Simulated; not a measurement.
input.yaml

```yaml
crystal:
  lattice:
    - [3.9663230661, 0.0005139961, -0.0013375128]
    - [1.9820048485, 3.4361227293, -0.0027833367]
    - [0.0130873895, 0.022210784, 9.3846081139]
  atoms:
    - { symbol: In, position: [0.3332874481, 0.3340717714, 0.8021376196] }
    - { symbol: In, position: [0.6667125519, 0.6659282286, 0.1978623804] }
    - { symbol: Se, position: [0.0, 0.0, 0.0] }
    - { symbol: Se, position: [0.3333420113, 0.3317856378, 0.3415778314] }
    - { symbol: Se, position: [0.6666579887, 0.6682143622, 0.6584221686] }
basis:
  ecutwfc: 420
kpoints:
  mp_grid: { grid: [10, 10, 4] }
  band_path:
    path:
      - [[0.0, 0.0, 0.0], [-0.5, 0.0, 0.0]]
      - [[0.0, 0.0, -0.5], [0.0, 0.0, 0.0], [0.0, -0.5, 0.0]]
      - [[-0.5, -0.5, -0.5], [0.0, 0.0, 0.0], [0.0, -0.5, -0.5]]
      - [[-0.5, -0.5, 0.0], [0.0, 0.0, 0.0], [-0.5, 0.0, -0.5]]
    npoints: 10
hamiltonian:
  xc: pbe
  dispersion: d3bj
scf:
  occupations: { method: gaussian, width: 0.1 }
output:
  forces: true
  stress: true
  eigenvalues: true
  populations: true
  dos: { projected: true, de: 0.02 }
  bader: false
  write_density: true
  write_potential: true
  elf: true
  volumetric_format: npy
magnetization:
  noncollinear: true
  spin_orbit: true
```

Run as
```bash
dft run input.yaml --threads 1 --pin off --max-ram 2560MiB --backend cpu --events-out ev --progress --plain --runs-dir out
```

Level of theory: DFT PBE+D3(BJ), spin-orbit coupling, plane waves, PAW.

Abridged output (iterations and final results):

```
SCF iter   1: F=—  HF=-27612.410611 eV  |F-HF|=—  |Δ(HF+E_count)|=         —  Δρ=4.06e-2  dr2=5.27e0  dr2_m=0.00e0 (ungated) ethr=3.10e-3  |M|=0.00e0 ∫|m|=0.00e0 μB  |m|>n=0.0e0 m-floor=0.0e0 τ_xc=0.0e0  β_m=0.30  ⟨swp⟩=7.0  Hψ=40599  notcnv=0  defer=374
spin=Noncollinear: Kerker preconditioning applied to the charge; magnetization (m_x, m_y, m_z) channels mix plain (no charge-response kernel on spin).
SCF iter   2: F=—  HF=-27611.988320 eV  |F-HF|=—  |Δ(HF+E_count)|=   4.22e-1  Δρ=2.92e-2  dr2=3.21e0  dr2_m=0.00e0 (ungated) ethr=3.10e-3  |M|=0.00e0 ∫|m|=0.00e0 μB  |m|>n=0.0e0 m-floor=0.0e0 τ_xc=0.0e0  β_m=0.65  ⟨swp⟩=2.0  Hψ=11058  notcnv=0  defer=2314
SCF iter   3: F=—  HF=-27611.379073 eV  |F-HF|=—  |Δ(HF+E_count)|=   6.09e-1  Δρ=5.54e-3  dr2=3.78e-1  dr2_m=0.00e0 (ungated) ethr=3.10e-3  |M|=0.00e0 ∫|m|=0.00e0 μB  |m|>n=0.0e0 m-floor=0.0e0 τ_xc=0.0e0  β_m=0.68  ⟨swp⟩=2.0  Hψ=10012  notcnv=0  defer=2314
SCF iter   4: F=—  HF=-27611.337645 eV  |F-HF|=—  |Δ(HF+E_count)|=   4.14e-2  Δρ=3.92e-3  dr2=1.27e-1  dr2_m=0.00e0 (ungated) ethr=5.11e-4  |M|=0.00e0 ∫|m|=0.00e0 μB  |m|>n=0.0e0 m-floor=0.0e0 τ_xc=0.0e0  β_m=0.84  ⟨swp⟩=2.0  Hψ=11067  notcnv=0  defer=2322
SCF iter   5: F=—  HF=-27611.322507 eV  |F-HF|=—  |Δ(HF+E_count)|=   1.51e-2  Δρ=1.86e-3  dr2=3.06e-2  dr2_m=0.00e0 (ungated) ethr=1.72e-4  |M|=0.00e0 ∫|m|=0.00e0 μB  |m|>n=0.0e0 m-floor=0.0e0 τ_xc=0.0e0  β_m=0.83  ⟨swp⟩=2.5  Hψ=12695  notcnv=0  defer=2322
SCF iter   6: F=—  HF=-27611.320424 eV  |F-HF|=—  |Δ(HF+E_count)|=   2.08e-3  Δρ=1.06e-3  dr2=3.15e-3  dr2_m=0.00e0 (ungated) ethr=4.14e-5  |M|=0.00e0 ∫|m|=0.00e0 μB  |m|>n=0.0e0 m-floor=0.0e0 τ_xc=0.0e0  β_m=0.85  ⟨swp⟩=2.0  Hψ=15570  notcnv=0  defer=2322
SCF iter   7: F=—  HF=-27611.321292 eV  |F-HF|=—  |Δ(HF+E_count)|=   8.68e-4  Δρ=4.22e-4  dr2=7.25e-4  dr2_m=0.00e0 (ungated) ethr=4.25e-6  |M|=0.00e0 ∫|m|=0.00e0 μB  |m|>n=0.0e0 m-floor=0.0e0 τ_xc=0.0e0  β_m=0.85  ⟨swp⟩=2.0  Hψ=15570  notcnv=0  defer=2322
SCF iter   8: F=—  HF=-27611.321581 eV  |F-HF|=—  |Δ(HF+E_count)|=   2.90e-4  Δρ=2.22e-4  dr2=1.31e-4  dr2_m=0.00e0 (ungated) ethr=9.79e-7  |M|=0.00e0 ∫|m|=0.00e0 μB  |m|>n=0.0e0 m-floor=0.0e0 τ_xc=0.0e0  β_m=0.92  ⟨swp⟩=2.0  Hψ=15579  notcnv=0  defer=2322
SCF iter   9: F=—  HF=-27611.321638 eV  |F-HF|=—  |Δ(HF+E_count)|=   5.65e-5  Δρ=7.47e-5  dr2=1.20e-5  dr2_m=0.00e0 (ungated) ethr=1.78e-7  |M|=0.00e0 ∫|m|=0.00e0 μB  |m|>n=0.0e0 m-floor=0.0e0 τ_xc=0.0e0  β_m=0.93  ⟨swp⟩=2.0  Hψ=15579  notcnv=0  defer=2322
SCF iter  10: F=—  HF=-27611.321688 eV  |F-HF|=—  |Δ(HF+E_count)|=   4.96e-5  Δρ=2.71e-5  dr2=1.97e-6  dr2_m=0.00e0 (ungated) ethr=1.62e-8  |M|=0.00e0 ∫|m|=0.00e0 μB  |m|>n=0.0e0 m-floor=0.0e0 τ_xc=0.0e0  β_m=0.97  ⟨swp⟩=2.0  Hψ=16731  notcnv=0  defer=2322
SCF iter  11: F=—  HF=-27611.321689 eV  |F-HF|=—  |Δ(HF+E_count)|=   1.49e-6  Δρ=1.16e-5  dr2=3.84e-7  dr2_m=0.00e0 (ungated) ethr=2.66e-9  |M|=0.00e0 ∫|m|=0.00e0 μB  |m|>n=0.0e0 m-floor=0.0e0 τ_xc=0.0e0  β_m=0.98  ⟨swp⟩=2.0  Hψ=10364  notcnv=0  defer=2322
SCF iter  12: F=-27611.321689 eV  HF=-27611.321689 eV  |F-HF|=4.91e-8  |Δ(HF+E_count)|=   3.22e-7  Δρ=4.35e-6  dr2=4.12e-8  dr2_m=0.00e0 (ungated) ethr=1.35e-10  |M|=0.00e0 ∫|m|=0.00e0 μB  |m|>n=0.0e0 m-floor=0.0e0 τ_xc=0.0e0  ⟨swp⟩=15.6  Hψ=69740  notcnv=0
SCF 1 converged in 12 iterations: F = -27611.321689 eV  dr2 = 4.12e-8
SCF converged after 12 iterations
Magnetization: |M| = 0.0000 μB, M = (+0.0000, +0.0000, +0.0000) μB
Absolute magnetization: 0.0000 μB (∫|m|)
  site 0: m = (+0.0000, +0.0000, +0.0000) μB, |m| = 0.0000 μB  (R = 1.10 Å)
  site 1: m = (+0.0000, +0.0000, +0.0000) μB, |m| = 0.0000 μB  (R = 1.10 Å)
  site 2: m = (+0.0000, +0.0000, +0.0000) μB, |m| = 0.0000 μB  (R = 1.22 Å)
  site 3: m = (+0.0000, +0.0000, +0.0000) μB, |m| = 0.0000 μB  (R = 1.10 Å)
  site 4: m = (+0.0000, +0.0000, +0.0000) μB, |m| = 0.0000 μB  (R = 1.10 Å)
Free energy (F): -27611.321689 eV
Harris-Foulkes:  -27611.321689 eV  (|F-HF|=4.91e-8)
Internal energy: -27611.319270 eV  (E = F + TS)
E sigma→0 (E₀):  -27611.320479 eV
Entropy (-TS):   -0.002420 eV (-0.484 meV/atom)
Fermi energy:    8.096410 eV
--- Per-component energies (eV) ---
  E_band       = -1208.715848
  E_kinetic    = 843.056953
  E_local      = -9841.329644  (includes V_loc(G=0)·N_el)
  E_nonlocal   = -1050.008330
  E_hartree    = 4643.872007
  E_xc         = -742.500995
  E_vxc        = -492.321188  (∫ρ·V_xc dr)
  E_paw        = -14052.731425  (= ΣΔE_a)
  E_vpaw       = 44.142940  (= ΣTr[D̂ρ^β])
  E_aug_tail   = -0.001742  (compensation charges beyond the density's cutoff)
  E_ewald      = -7409.948566
  E_disp       = -1.727527  (pairwise vdW)
  E_smearing   = -0.002420  (= −TS)
--- Forces (eV/Å), atoms counted from 1 ---
  atom   1  In     0.00109695     0.00124113     0.00581702
  atom   2  In    -0.00109695    -0.00124113    -0.00581702
  atom   3  Se     0.00000000     0.00000000     0.00000000
  atom   4  Se     0.00092824     0.00144137     0.00487253
  atom   5  Se    -0.00092824    -0.00144137    -0.00487253
--- Stress (GPa, compression-positive) ---
        0.013710       0.000970      -0.004913
        0.000970       0.013119      -0.007771
       -0.004913      -0.007771       0.007236
  P = ⅓ Tr σ = 0.0114 GPa (0.114 kbar)
--- Band table (eV; the first three rows and the last of 204) ---
  k-point 0: bands = ["-39.4352", "-39.4352", "-39.4252", "-39.4252", "-39.2045", "-39.2045", "-39.2045", "-39.2045", "-39.1847", "-39.1847", "-39.1846", "-39.1846", "-38.5436", "-38.5436", "-38.5357", "-38.5357", "-38.5306", "-38.5306", "-38.3153", "-38.3153", "-38.3152", "-38.3152", "-38.2986", "-38.2986", "-38.2984", "-38.2984", "-38.2894", "-38.2894", "-38.2892", "-38.2892", "-6.5706", "-6.5706", "-6.5706", "-6.5706", "-6.5683", "-6.5683", "-6.5661", "-6.5661", "-5.7701", "-5.7701", "-5.7608", "-5.7608", "-5.7067", "-5.7067", "-5.7030", "-5.7030", "-5.6976", "-5.6976", "-5.6926", "-5.6926", "-5.2750", "-5.2750", "-4.4740", "-4.4740", "-4.2457", "-4.2457", "2.7475", "2.7475", "4.1685", "4 ...
  k-point 1: bands = ["-39.4352", "-39.4352", "-39.4252", "-39.4252", "-39.2045", "-39.2045", "-39.2045", "-39.2045", "-39.1847", "-39.1847", "-39.1846", "-39.1846", "-38.5436", "-38.5436", "-38.5357", "-38.5357", "-38.5306", "-38.5306", "-38.3153", "-38.3153", "-38.3152", "-38.3152", "-38.2986", "-38.2986", "-38.2984", "-38.2984", "-38.2894", "-38.2894", "-38.2892", "-38.2892", "-6.5707", "-6.5707", "-6.5707", "-6.5707", "-6.5682", "-6.5682", "-6.5661", "-6.5661", "-5.7705", "-5.7705", "-5.7605", "-5.7605", "-5.7066", "-5.7066", "-5.7031", "-5.7031", "-5.6974", "-5.6974", "-5.6928", "-5.6928", "-5.2325", "-5.2325", "-4.6550", "-4.6550", "-4.0959", "-4.0959", "2.5519", "2.5519", "4.5713", "4 ...
  k-point 2: bands = ["-39.4352", "-39.4352", "-39.4252", "-39.4252", "-39.2045", "-39.2045", "-39.2045", "-39.2045", "-39.1847", "-39.1847", "-39.1846", "-39.1846", "-38.5436", "-38.5436", "-38.5357", "-38.5357", "-38.5306", "-38.5306", "-38.3153", "-38.3153", "-38.3152", "-38.3152", "-38.2986", "-38.2986", "-38.2984", "-38.2984", "-38.2894", "-38.2894", "-38.2892", "-38.2892", "-6.5707", "-6.5707", "-6.5707", "-6.5707", "-6.5682", "-6.5682", "-6.5660", "-6.5660", "-5.7709", "-5.7709", "-5.7602", "-5.7602", "-5.7064", "-5.7064", "-5.7032", "-5.7032", "-5.6972", "-5.6972", "-5.6930", "-5.6930", "-5.1733", "-5.1733", "-4.7925", "-4.7925", "-4.0062", "-4.0062", "2.4025", "2.4025", "5.0402", "5 ...
  k-point 203: bands = ["-39.4350", "-39.4350", "-39.4252", "-39.4252", "-39.2044", "-39.2044", "-39.2043", "-39.2043", "-39.1846", "-39.1846", "-39.1846", "-39.1846", "-38.5434", "-38.5434", "-38.5357", "-38.5357", "-38.5305", "-38.5305", "-38.3151", "-38.3151", "-38.3150", "-38.3150", "-38.2985", "-38.2985", "-38.2984", "-38.2984", "-38.2892", "-38.2892", "-38.2892", "-38.2892", "-6.7400", "-6.7400", "-6.6762", "-6.6762", "-6.5556", "-6.5556", "-6.5552", "-6.5552", "-5.9109", "-5.9109", "-5.8746", "-5.8746", "-5.7268", "-5.7268", "-5.7197", "-5.7197", "-5.6504", "-5.6504", "-5.6388", "-5.6388", "-4.1450", "-4.1450", "-3.4390", "-3.4390", "-3.2771", "-3.2771", "1.9772", "1.9772", "3.0293",  ...
--- Löwdin populations: 5 sites ---
  site symbol q [e]
     0     In     12.6172
     1     In     12.6172
     2     Se     16.2569
     3     Se     16.1886
     4     Se     16.1886
  spilling = 0.001778 (of n_electrons = 74.000000)
```

The run converged.

It took 3.8 min on 1 thread of AMD EPYC 9R45 96-Core Processor (Zen 5), on a shared host, peak memory 2.3 GiB.